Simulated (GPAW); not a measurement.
The system is ZrO2.

```
Zr O
1.0
     0.00000    2.54507    2.54507
     2.54507    0.00000    2.54507
     2.54507    2.54507    0.00000
Zr O
1 2
Direct
  0.00000 0.00000 0.00000
  0.75000 0.75000 0.75000
  0.25000 0.25000 0.25000
```

Measurements of this composition are mostly on another form, of space group No. 14.

| Quantity | Value |
| --- | --- |
| Program | GPAW 26.7.0 |
| Task | relaxation of cell and atoms |
| Functional | PBEsol |
| Dispersion | D4 |
| Potentials or basis | PAW data sets generated in the run's folder for this functional |
| Cutoff | 800 eV |
| Basis | pw |
| k mesh | 9 × 9 × 9 |
| Occupations | fermi-dirac, width 0.05 eV |
| Spin | no spin polarisation |

At the start: pressure -7.7 GPa; volume 10.99 Å³/atom.

Task: How do energy, volume and symmetry change on relaxing?

Result: Over 3 steps the energy falls by 8.0 meV/atom and the volume is 10.64 Å³/atom (-3.2 %); space group Fm-3m (No. 225, to 0.05 Å).

The path:
```
step  energy change (eV)  largest force (eV/Å)  pressure (GPa)  volume (Å³)
   1              0.0000                0.0000           -7.66        32.97
   2             -0.0102                0.0000           -5.94        32.72
   3             -0.0241                0.0000            0.23        31.92
```

Final structure:
```
CELL_PARAMETERS angstrom
0.00000 2.51762 2.51762
2.51762 0.00000 2.51762
2.51762 2.51762 0.00000
ATOMIC_POSITIONS crystal
Zr 0.00000 0.00000 0.00000
O 0.75000 0.75000 0.75000
O 0.25000 0.25000 0.25000
```

Caveat: the real-space grid changes only in steps as the cell moves.

Cost: the PBEsol+D4 cell relaxation behind this (3 atoms in its input) needed 2.3 min on one thread of Arm Neoverse V2. The host was shared, so the time is rough.
